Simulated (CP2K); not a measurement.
## InTe: band structure with PBE

Crystal: InTe.

```xyz
2
Lattice="3.8824 0.0000 0.0000 0.0000 3.8824 0.0000 0.0000 0.0000 3.8824" Properties=species:S:1:pos:R:3 pbc="T T T"
Te    1.9412    1.9412    1.9412
In    0.0000    0.0000    0.0000
```

The cell comes from a database or a generator and needn't be the stable form of this composition.

```yaml
Program: CP2K 2026.2
Task: band structure
Functional: PBE
Potentials_or_basis: POTENTIAL_UZH Te GTH-PBE-q6, In GTH-PBE-q13; TZVP-MOLOPT-PBE-GTH basis
Density_cutoff: 6123 eV
k_mesh: 7 × 7 × 7
Occupations: fermi-dirac, width 0.05 eV
Spin: no spin polarisation
SCF_solver: diagonalisation with k points
Quickstep_method: GPW
EPS_DEFAULT: 1.0E-9
EPS_SCF: 1.0E-6
MAX_SCF: 100
SCF_GUESS: ATOMIC
k_points_reduced_by_the_point_group: yes
Mesh_centred_on_Gamma: yes
CHOLESKY: OFF
EPS_EIGVAL: 1.0E-7
MIXING_METHOD: BROYDEN_MIXING
MIXING_ALPHA: 0.4
NBUFFER: 8
NGRIDS: 4
Basis_sets: Te TZVP-MOLOPT-PBE-GTH-q6, In TZVP-MOLOPT-PBE-GTH-q13
Potentials: Te GTH-PBE-q6 of POTENTIAL_UZH, In GTH-PBE-q13 of POTENTIAL_UZH
ADDED_MOS: "[10]"
Points_a_segment_of_the_path_NPOINTS: 6
Bands_added_on_the_path: 4
REL_CUTOFF_Ry: 60 Ry
MIXING_BETA_1/bohr: 1.5 1/bohr
CUTOFF_of_the_grids: 450 Ry
```

```yaml
Pressure: 0.6 GPa
Band_gap_on_the_k_mesh: none (metal or under the smearing width)
Mulliken_charges: Te -0.02; In +0.02 e
```

Levels at the corners of the path, in eV from the Fermi level:
| point | band 7 | band 8 | band 9 | band 10 | band 11 | band 12 |
| --- | --- | --- | --- | --- | --- | --- |
| Γ | -3.35 | -1.35 | -1.35 | -1.35 | 4.31 | 4.31 |
| X | -6.81 | -0.10 | -0.10 | 1.37 | 1.42 | 3.78 |
| M | -4.42 | -4.42 | -4.11 | 0.34 | 5.10 | 5.10 |
| Γ | -3.35 | -1.35 | -1.35 | -1.35 | 4.31 | 4.31 |
| R | -2.68 | -2.68 | -2.68 | -2.44 | -0.18 | -0.18 |
| X | -6.81 | -0.10 | -0.10 | 1.37 | 1.42 | 3.78 |
| M | -4.42 | -4.42 | -4.11 | 0.34 | 5.10 | 5.10 |
| R | -2.68 | -2.68 | -2.68 | -2.44 | -0.18 | -0.18 |

Wall time 20 s on 1 thread of Arm Neoverse V2, with other jobs on the host, peak memory 0.3 GiB.

Caveat: Mulliken charges move with the basis; spin-orbit coupling is left out, which moves the levels of the heavy elements; the basis of atomic orbitals isn't converged, which shifts pressures, moduli and gaps.
